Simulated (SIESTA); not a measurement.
## SiC (Moissanite 3C) under changes of volume

One of the cells (10.346 Å³/atom); the others are scaled copies at fixed shape and fractional positions:

```xyz
2
Lattice="0.0000 2.1790 2.1790 2.1790 0.0000 2.1790 2.1790 2.1790 0.0000" Properties=species:S:1:pos:R:3 pbc="T T T"
Si    0.0000    0.0000    0.0000
C     3.2685    3.2685    3.2685
```

* Program: SIESTA 5.4.2
* Functional: PBE
* Potentials or basis: PseudoDojo 0.4 standard (PBE files)
* Basis: SZ (energy shift 0.003 Ry)
* Grid cutoff: 500 Ry
* Energy shift: 0.003 Ry
* k mesh: 10 × 10 × 10
* Occupations: fermi-dirac, width 0.05 eV
* Spin: no spin polarisation

```tsv
volume (Å³/atom)	energy over the lowest point (meV/atom)	pressure (GPa)	gap on the mesh (eV)
9.725	210.50	45.4	3.73
9.932	?	?	?
10.139	110.96	32.1	3.67
10.346	73.21	26.5	3.64
10.553	42.46	21.2	3.61
10.760	18.26	16.3	3.58
10.967	0.00	12.0	3.55
```

Q: What does the run at 9.932 Å³/atom give?

A: Energy over the lowest point 156.40 meV/atom; pressure 38.4 GPa; gap on the mesh 3.70 eV.

Worked out: A Birch-Murnaghan fit of order 3 (a polynomial in V^(-2/3)) to the other rows has no minimum within the range. It gives 156.51 meV/atom at 9.932 Å³/atom, against the run's 156.40, and -dE/dV = 38.4 GPa, against 38.4. A straight line through the other rows of the gap, of slope -1.5 eV per unit of ln V, gives 3.70 eV, against the run's 3.70.

Energies are extrapolated to zero smearing.

Caveats: the basis has no polarisation orbitals; the basis of atomic orbitals isn't converged, which shifts pressures, moduli and gaps.

A mesh can miss the band edges.

Timing: 6 timed runs behind this (PBE single point; inputs of 2 atoms) took 6.7 to 11 s of wall time each (median 7.7 s), on one thread of Intel Xeon Platinum 8559C (Emerald Rapids). Launch command of the longest: `siesta SiC.fdf > SiC.out 2>&1`. The hosts were shared with other jobs.
